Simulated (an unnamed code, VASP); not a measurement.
**CaO2: VASP beside the unnamed code**

File INCAR:

```
SYSTEM = CaO2
PREC = Accurate
ENCUT = 520
EDIFF = 1E-7
ISMEAR = -1
SIGMA = 0.05
LREAL = .FALSE.
LASPH = .TRUE.
NELM = 100
ALGO = Normal
ISIF = 2
LWAVE = .FALSE.
LCHARG = .FALSE.
GGA = PE
NBANDS = 18
```

File KPOINTS:

```
regular mesh
0
G
  11 11 11
  0 0 0
```

File POSCAR:

```
CaO2
1.0
   -1.6722895756      1.6722895756      3.4234198540
    1.6722895756     -1.6722895756      3.4234198540
    1.6722895756      1.6722895756     -3.4234198540
Ca O
1 2
Direct
    0.5000000000      0.5000000000      0.0000000000
    0.1120490200      0.1120490200      0.0000000000
    0.8879509800      0.8879509800      0.0000000000
```

input.yaml

```yaml
crystal:
  lattice:
    - [-1.6722895756, 1.6722895756, 3.423419854]
    - [1.6722895756, -1.6722895756, 3.423419854]
    - [1.6722895756, 1.6722895756, -3.423419854]
  atoms:
    - { symbol: Ca, position: [0.5, 0.5, 0.0] }
    - { symbol: O, position: [0.11204902, 0.11204902, 0.0] }
    - { symbol: O, position: [0.88795098, 0.88795098, 0.0] }
hamiltonian:
  xc: pbe
  pseudopotentials: { kind: paw }
kpoints:
  mp_grid: { grid: [11, 11, 11] }
scf:
  occupations: { method: fermi_dirac, width: 0.05 }
output:
  forces: true
  stress: true
  eigenvalues: true
```

Change from the starting cell: volume scaled by 1.06.

Alike in both runs: task single point; functional PBE; k mesh 11 × 11 × 11; occupations fermi-dirac, width 0.05 eV; no spin polarisation.

|  | VASP | unnamed code |
| --- | --- | --- |
| version | VASP 6.6.1 | unnamed code |
| potentials or method | VASP PAW PBE potentials, release 64 (Ca_sv, O) | unnamed-code PAW |
| plane-wave cutoff (eV) | 520 | 420 |
| valence electrons in the cell | 22 | 22 |

|  | VASP | unnamed code | unnamed code less VASP |
| --- | --- | --- | --- |
| gap on the k mesh at the Fermi level (eV) | 2.63 | 2.66 | +0.029 |
| least direct gap on the mesh (eV) | 2.77 | 2.80 | +0.028 |
| pressure (GPa) | -2.6 | -3.2 | -0.60 |
| largest component of the traceless stress (GPa) | 0.75 | 0.50 | -0.251 |
| rms of the force components (eV/Å) | 0.207 | 0.279 | +0.0717 |

Atom by atom the forces differ by 0.072 eV/Å (rms over components).

Caveats: an odd mesh through Γ misses points on the zone boundary, where band edges often lie (VASP); odd divisions of the mesh miss points on the zone boundary, where band edges often lie, so the gap on the mesh can be too wide (unnamed code); the pressure holds a Pulay correction of +0.6 GPa for the finite cutoff (unnamed code).

Time and hardware:

- unnamed code: 2 s of wall time on 2 threads of an Arm Neoverse V1, started by `dft run input.yaml --threads 2 --pin off --max-ram 5120MiB --backend cpu --events-out ev --progress --plain --runs-dir out`.

Each time is that of a single run on a shared host, so it is rough. A run may also have computed things that aren't shown. The unnamed code was a development build.
